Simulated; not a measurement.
# Calculated with an electronic-structure code: PaCl$_{4}$, settings compared

The input file (plane waves):

```yaml
crystal:
  lattice:
    - [-4.205777, 4.205777, 3.755929]
    - [4.205777, -4.205777, 3.755929]
    - [4.205777, 4.205777, -3.755929]
  atoms:
    - { symbol: Cl, position: [0.352, 0.795, 0.557] }
    - { symbol: Cl, position: [0.795, 0.738, 0.443] }
    - { symbol: Cl, position: [0.738, 0.795, 0.943] }
    - { symbol: Cl, position: [0.795, 0.352, 0.057] }
    - { symbol: Cl, position: [0.648, 0.205, 0.443] }
    - { symbol: Cl, position: [0.205, 0.648, 0.943] }
    - { symbol: Cl, position: [0.262, 0.205, 0.057] }
    - { symbol: Cl, position: [0.205, 0.262, 0.557] }
    - { symbol: Pa, position: [0.125, 0.875, 0.25] }
    - { symbol: Pa, position: [0.875, 0.125, 0.75] }
  symmetry: { tolerance: 0.0003 }
kpoints:
  mp_grid: { grid: [3, 3, 3], shift: [0, 0, 0] }
magnetization:
  spin_polarized: false
scf:
  occupations: { method: fermi_dirac }
hamiltonian:
  pseudopotentials: { kind: paw }
  xc: pbe
basis:
  ecutwfc: 420
output:
  forces: true
  stress: true
  eigenvalues: true
```

Launch command:

```bash
dft run input.yaml --threads 1 --pin off --max-ram 2560MiB --backend cpu --events-out ev --progress --plain --runs-dir out
```

Origin of the cell: a database entry, scaled a little.

The smearing width isn't typed, so it takes its default of 0.1 eV.

Output of this run (shortened):

```
SCF iter   1: F=—  HF=-35950.174066 eV  Δρ=2.98e-3  dr2=8.34e-3
SCF iter   2: F=—  HF=-35950.187323 eV  Δρ=6.07e-4  dr2=8.30e-4
SCF iter   3: F=—  HF=-35950.187676 eV  Δρ=4.12e-4  dr2=9.71e-4
SCF iter   4: F=—  HF=-35950.187567 eV  Δρ=2.38e-4  dr2=1.71e-4
SCF iter   5: F=—  HF=-35950.187560 eV  Δρ=2.50e-4  dr2=1.29e-4
SCF iter   6: F=—  HF=-35950.187527 eV  Δρ=5.78e-5  dr2=1.05e-5
SCF iter   7: F=—  HF=-35950.187350 eV  Δρ=1.63e-5  dr2=6.40e-7
SCF iter   8: F=-35950.187350 eV  HF=-35950.187350 eV  Δρ=5.18e-6  dr2=3.66e-8
SCF 1 converged in 8 iterations: F = -35950.187350 eV  dr2 = 3.66e-8
SCF converged after 8 iterations
Free energy (F): -35950.187350 eV
Harris-Foulkes:  -35950.187350 eV  (|F-HF|=1.64e-8)
Internal energy: -35949.610822 eV  (E = F + TS)
E sigma→0 (E₀):  -35949.899086 eV
Entropy (-TS):   -0.576528 eV (-57.653 meV/atom)
Fermi energy:    6.995526 eV
--- Per-component energies (eV) ---
  E_band       = -310.061762
  E_kinetic    = 1778.833494
  E_local      = -3439.815960  (includes V_loc(G=0)·N_el)
  E_nonlocal   = 624.172164
  E_hartree    = 1120.163557
  E_xc         = -1320.795000
  E_vxc        = -1324.082610  (∫ρ·V_xc dr)
  E_paw        = -30204.500948  (= ΣΔE_a)
  E_vpaw       = -189.502843  (= ΣTr[D̂ρ^β])
  E_aug_tail   = 0.000733  (compensation charges beyond the density's cutoff)
  E_ewald      = -4507.668863
  E_smearing   = -0.576528  (= −TS)
  Σ components = -35950.187350   (vs F -35950.187350, Δ=0.00e0)
--- Forces (eV/Å), atoms counted from 1 ---
  atom   1  Cl     0.000000     0.155376     0.145895
  atom   2  Cl    -0.155376     0.000000     0.145895
  atom   3  Cl     0.000000    -0.155376     0.145895
[… 2 lines left out …]
  atom   6  Cl    -0.155376     0.000000    -0.145895
  atom   7  Cl     0.000000     0.155376    -0.145895
  atom   8  Cl     0.155376    -0.000000    -0.145895
  atom   9  Pa     0.000000     0.000000     0.000000
  atom  10  Pa    -0.000000    -0.000000     0.000000
  max |Σ_I F_I| component: 5.25e-17 eV/Å
--- Stress (GPa, compression-positive) ---
        0.995442      -0.000000       0.000000
       -0.000000       0.995442      -0.000000
        0.000000       0.000000       0.018480
  P = ⅓ Tr σ = 0.6698 GPa (6.698 kbar)
```

The same input was run again with these changes:

1. `hamiltonian.xc` pbe → revpbe; `scf.occupations.method` fermi_dirac → methfessel_paxton; `scf.occupations.width` default → 0.005; `hamiltonian.pseudopotentials` { kind: paw } → { kind: paw, source: jth }
2. `basis.xc_grid` default → 1

| run | end | SCF iterations | P (GPa) | max force component (eV/Å) | moment (μB) | ΔE(σ→0) (meV/atom) |
| --- | --- | --- | --- | --- | --- | --- |
| base | converged | 8 | 0.67 | 0.155 | – | 0 |
| 1 | input refused | 0 | – | – | – | – |
| 2 | converged | 8 | 0.67 | 0.155 | – | 0.00 |

Energies are compared only where functional, datasets, charge and starting cell are the same.

Caveats of the base run: no spin, though holes on the anions or broken bonds may carry moments; no spin-orbit coupling, though heavy elements are present; the k mesh is coarse if the cell is a metal.

Time of the base run: 6 s on 1 thread of Arm Neoverse V2, on a shared host, peak memory 0.5 GiB, from the program's own first density.
